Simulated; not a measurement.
Input and command of a calculation (plane waves; scalar-relativistic PAW potentials unless the input names others):

```yaml
crystal:
  lattice:
    - [3.0396597093, -2.5007760869, 0.0]
    - [3.0396597093, 2.5007760869, 0.0]
    - [0.0, 0.0, 5.0935605211]
  atoms:
    - { symbol: H, position: [0.9447675332, 0.0552324668, 0.8200848446] }
    - { symbol: H, position: [0.0552324668, 0.9447675332, 0.3200848446] }
    - { symbol: Cl, position: [0.7644591559, 0.2355408441, 0.0099151554] }
    - { symbol: Cl, position: [0.2355408441, 0.7644591559, 0.5099151554] }
basis:
  ecutwfc: 420
kpoints:
  mp_grid: { grid: [6, 6, 4] }
hamiltonian:
  xc: r2scan
  dispersion: d3bj
  pseudopotentials: { kind: paw, source: dft }
scf:
  occupations: { method: gaussian, width: 0.02 }
output:
  forces: true
  eigenvalues: true
  stress: true
```

```bash
dft run input.yaml --threads 1 --pin off --max-ram 2560MiB --backend cpu --events-out ev --progress --plain --runs-dir out
```

Abridged log:
```
Warning: basis.ecutwfc = 420 eV is below the records' recommended 1000 eV, and the density's cutoff is lower with it unless basis.ecutrho_ratio is high enough to keep the records' density cutoff: compare with a run at a higher cutoff
Warning: the engine holds no damping parameters fitted to this dispersion correction and functional, so the run takes those fitted to r2scan beside the three-body term, which d3bj leaves out (hamiltonian.dispersion, under Limitations)
Pseudopotentials: kind: paw
Pseudopotential: H, paw, valence charge 1, recommended cutoff 1000 eV (meta_gga)
Pseudopotential: Cl, paw, valence charge 7, recommended cutoff 660 eV (normal)
Functional definition: r2SCAN
Crystal: 4 atoms, lattice volume = 77.437 Å³
Basis set: ecut = 420 eV, 1523 PW (Γ), exchange–correlation on 108×108×144 points (64 copies of the dense FFT grid, shifted against one another)
Bands: 12, of which v1, the nominal top of the filled ones, is band 8 counted from 1 (7 counted from 0)
Symmetry: 4 space group operations
Space group: Cmc21 (ITA 36), of the structure as read, at distance tolerance 4.3e-5 Å
k-points: 39 of 144 (time reversal used)
Initial density: superposition of atomic densities (chi_scale 0.1, normalization cell, long waves kept (reshape's long-wave potential 0.04 eV rms))
Initial wavefunctions: pseudopotential atomic-orbital guess
Functional: x = r2scan, c = r2scan; τ floored in thin density (d = 2e-4 eV/Å³)
SCF iter   1: F=—  HF=-2200.982863 eV  |F-HF|=—  |Δ(HF+E_count)|=         —  Δρ=4.75e-2  dr2=7.62e-1  dr2_τ=1.00e-1  ethr=3.10e-3  ⟨swp⟩=7.2  Hψ=3726  notcnv=0
SCF iter   2: F=—  HF=-2200.994414 eV  |F-HF|=—  |Δ(HF+E_count)|=   1.16e-2  Δρ=2.22e-2  dr2=1.19e-1  dr2_τ=9.57e-3  ethr=3.10e-3  ⟨swp⟩=3.5  Hψ=1177  notcnv=0
SCF iter   3: F=—  HF=-2201.074948 eV  |F-HF|=—  |Δ(HF+E_count)|=   8.05e-2  Δρ=4.43e-3  dr2=5.01e-3  dr2_τ=8.27e-4  ethr=7.42e-4  ⟨swp⟩=2.2  Hψ=634  notcnv=0
SCF iter   4: F=—  HF=-2201.078796 eV  |F-HF|=—  |Δ(HF+E_count)|=   3.85e-3  Δρ=3.30e-4  dr2=6.76e-5  dr2_τ=6.00e-6  ethr=3.13e-5  ⟨swp⟩=3.3  Hψ=950  notcnv=0
SCF iter   5: F=—  HF=-2201.078832 eV  |F-HF|=—  |Δ(HF+E_count)|=   3.60e-5  Δρ=1.39e-4  dr2=1.55e-5  dr2_τ=2.93e-6  ethr=4.22e-7  ⟨swp⟩=2.0  Hψ=780  notcnv=0
SCF iter   6: F=—  HF=-2201.078827 eV  |F-HF|=—  |Δ(HF+E_count)|=   5.02e-6  Δρ=2.42e-5  dr2=1.79e-7  dr2_τ=2.73e-8  ethr=9.66e-8  ⟨swp⟩=2.1  Hψ=710  notcnv=0
SCF iter   7: F=-2201.078827 eV  HF=-2201.078827 eV  |F-HF|=4.73e-10  |Δ(HF+E_count)|=   2.00e-7  Δρ=4.99e-6  dr2=1.88e-8  dr2_τ=1.50e-9  ethr=6.25e-10  ⟨swp⟩=7.0  Hψ=2811  notcnv=0
SCF 1 converged in 7 iterations: F = -2201.078827 eV  dr2 = 1.88e-8
SCF converged after 7 iterations
Free energy (F): -2201.078827 eV
Harris-Foulkes:  -2201.078827 eV  (|F-HF|=4.73e-10)
Internal energy: -2201.078827 eV  (E = F + TS)
E sigma→0 (E₀):  -2201.078827 eV
Fermi energy:    1.366859 eV
  E_disp       = -0.170264  (pairwise vdW)
--- Forces (eV/Å), atoms counted from 1 ---
  atom   1  H      0.00000000     0.18230731     0.19854740
  atom   2  H      0.00000000    -0.18230731     0.19854740
  atom   3  Cl     0.00000000    -0.13180886    -0.19859880
  atom   4  Cl     0.00000000     0.13180886    -0.19859880
--- Stress (GPa, compression-positive) ---
       -0.367932       0.000000       0.000000
        0.000000      -0.776430       0.000000
        0.000000       0.000000      -0.821771
  P = ⅓ Tr σ = -0.6554 GPa (-6.554 kbar)
```

Apart from outputs and empty bands, the input differs from a reference run on usual settings in hamiltonian.pseudopotentials: not typed → {"kind": "paw", "source": "dft"}; hamiltonian.xc: "pbe" → "r2scan". The reference, at the same geometry, gave pressure 0.00 GPa, largest force 0.001 eV/Å, gap on the mesh 5.89 eV. This run converged in 7 SCF iterations with a total energy on another zero, pressure -0.66 GPa, largest force 0.270 eV/Å, gap on the mesh 6.55 eV. Its cutoff is looser than usual. The Hamiltonian differs as well, so the change in the result can't be put down to that alone.

Time: 8.9 s on 1 thread of Arm Neoverse V1 (shared host), peak memory 0.42 GiB.